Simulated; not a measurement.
## A point defect in AlGa₃N₄

These are results of DFT PBE, scalar-relativistic, plane waves, PAW, not measurements. (420 eV cutoff, 2×2×2 k-mesh, shifted by half a step, Gaussian smearing of 0.01 eV, collinear spin)

Host crystal, relaxed:

```
Al Ga N
1.0
     5.19359    0.00000   -0.00013
     0.00000    3.19542    0.00000
    -0.00389    0.00000    5.53216
Al Ga N
1 3 4
Direct
  0.00052 0.50000 0.66731
  0.49913 0.50000 0.33519
  0.49919 0.00000 0.83130
  0.99981 0.00000 0.16623
  0.11931 0.50000 0.34120
  0.11699 0.00000 0.82531
  0.62019 0.00000 0.16616
  0.63246 0.50000 0.66731
```

Supercell of 32 atoms, rows in host cell vectors: 1 0 1; 1 0 -1; -1 2 0. Atoms relax at the host's cell, keeping the symmetry that the supercell leaves at the site. The cell is small, so energies carry finite-size errors of tenths of an eV. The host's Kohn–Sham gap is 2.21 eV. Atoms are taken from and returned to the elements' standard states. Charged cells are corrected for image charges with the computed static dielectric tensor (mean 10.3) and aligned with the host's potential at far atoms (alignment terms reach 0.29 eV; the program doubts the alignment in some charges, where it is up to 0.29 eV). No band-filling term is added, and the Fermi level counts from the host's valence band top.

The defect is a foreign atom on an Al site at (0.001, 0.500, 0.667) of the host cell.

| charge | E_f at the valence band top (eV) | over the neutral state (eV) | moment (μB) | largest move (Å) | atoms near the site |
| --- | --- | --- | --- | --- | --- |
| +1 | 3.54 | -0.26 | 4.00 | 0.05 | 1 N at 1.90 Å, 3 N at 1.92 Å |
| 0 | 3.80 | 0.00 | 5.00 | 0.07 | 2 N at 1.97 Å, 2 N at 1.99 Å |
| -1 | 6.07 | 2.28 | 4.00 | 0.13 | 1 N at 2.02 Å, 1 N at 2.03 Å, 2 N at 2.04 Å |

Among the charges computed the stable one is +1 at the valence band top, changing to 0 at 0.26 eV. In charge -1 the extra carrier would gain by moving to a band edge of the host, so it isn't bound in the gap.

Question: Which element is it? Judge by the nearest distance in charge 0 and covalent radii.
A. V
B. Ba
C. Ca
D. Cs
E. Fe

Answer: E. The nearest neighbour is N at 1.97 Å, and the summed covalent radii with N are 2.86 Å for Ba, 2.47 Å for Ca, 3.15 Å for Cs, 2.03 Å for Fe, 2.24 Å for V, so Fe fits best. Bonds can miss such sums by a tenth of an ångström or more.

Timing: 8 of the runs behind this needed 1.9 s to 1.9 min of wall time each (median 23 s), on 1 to 4 threads of AMD EPYC 7B13 (Zen 3) or virtual AMD Turin (Zen 5), where recorded. Of these: PBE single point, 6.3 s on 4 threads; PBE relaxation (3 runs), 59 s to 1.9 min each on 4 threads. Launch command of the longest: `dft run input.yaml --threads 4 --pin off --max-ram 10240MiB --backend cpu --events-out ev --progress --plain --runs-dir out`. The times give a sense of scale, and aren't a controlled comparison. Some machines were shared, and the program was a development build.
